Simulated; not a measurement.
In:

```xyz
3
Lattice="1.6696 0.9640 8.2075 -1.6696 0.9640 8.2075 0.0000 -1.9279 8.2075" Properties=species:S:1:pos:R:3 pbc="T T T"
In    0.0000    0.0000    5.4659
In    0.0000    0.0000   19.1565
In    0.0000    0.0000    0.0000
```

This isn't the form of In at room conditions, which is tetragonal.

Base run:

- Program: an electronic-structure code
- Functional: r2SCAN
- Potentials or basis: all-electron LAPW, scalar-relativistic
- Cutoff: 154 eV (chosen from the basis error)
- Basis error allowed: 0.002 eV/atom
- k mesh: 9 × 9 × 9
- Occupations: fermi-dirac, width 0.05 eV
- Spin: no spin polarisation

Its results: pressure 0.0 GPa; largest force 0.013 eV/Å.

Question: The run is repeated on the same cell with these changes: functional from r2SCAN to PBEsol. What comes out?

Answer: Pressure -1.1 GPa; largest force 0.024 eV/Å.

Wall times with 3 atoms in the input: PBEsol band structure, 18 s; r2SCAN band structure, 22 s. They ran on 2 threads of Arm Neoverse V1. This isn't a like-for-like benchmark. The hosts were shared, so the times are rough. The program was a development build.
